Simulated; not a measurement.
# AgI, space group P6_3mc: a displacement scan with seeded SCF runs

Program: the program's Python interface.

The cells in order, each with its output:

**Cell 1**
```python
import warnings

import dft as az
import numpy as np
from tabulate import tabulate
```

**Cell 2**
```python
warnings.simplefilter('ignore', az.DeckWarning)
```

**Cell 3**
```python
structure = (
    az.Lattice.of((4.59, 0.0, 0.0), (-2.295, 3.9751, 0.0), (0.0, 0.0, 7.52))
    .atom('Ag', (2 / 3, 1 / 3, 0.63))
    .atom('Ag', (1 / 3, 2 / 3, 0.13))
    .atom('I', (2 / 3, 1 / 3, 0.0))
    .atom('I', (1 / 3, 2 / 3, 0.5))
)

start = np.array(structure.resolved().sites[2].position)
previous, rows = None, []
for step in range(4):
    target = start + step * 0.01 * np.eye(3)[0]
    job = (
        structure.move(2, to=target).calculation()
        .basis(18 * az.Ha, xc_grid=2)
        .kpoints(3, 3, 2, center='monkhorst-pack')
        .scf(extra_bands=12)
        .functional('pbesol')
        .occupations(az.OccupationsMethod.FIXED)
        .mixing('msr1')
        .forces()
    )
    session = job.session()
    if previous is not None:
        session.seed_next_step(previous)
    previous = session.plan(retain='wavefunctions').execute()
    summary = previous.report
    rows.append((step, summary['lagrangian_ev'], float(np.linalg.norm(summary['forces_ev_ang'][2])), summary['n_iterations'], summary['n_symmetry_ops']))
rows = [(row[0], 1000 * (row[1] - rows[0][1]), *row[2:]) for row in rows]
print(tabulate(rows, headers=['step', 'dE meV', 'force on it eV/A', 'iterations', 'operations'], floatfmt='.4f', tablefmt='pipe'))
```
Output:
```text
|   step |   dE meV |   force on it eV/A |   iterations |   operations |
|-------:|---------:|-------------------:|-------------:|-------------:|
|      0 |   0.0000 |             0.0358 |            7 |            4 |
|      1 |   2.5580 |             0.1159 |            6 |            1 |
|      2 |  10.3076 |             0.2299 |            6 |            1 |
|      3 |  23.4748 |             0.3588 |            6 |            1 |
```

Caveats:
- The settings weren't tested for convergence.
- The structure is a deposited one; some such entries were measured under pressure or heat, so a shift against it needn't be the functional's error alone.
- The first step keeps the crystal's symmetry; the moved atom lowers it.
- Wall time of the script: 31 s on 1 thread of Arm Neoverse V2 (shared host), peak memory 0.46 GiB.

(Lines on the test bed's own set-up are left out of the output.)
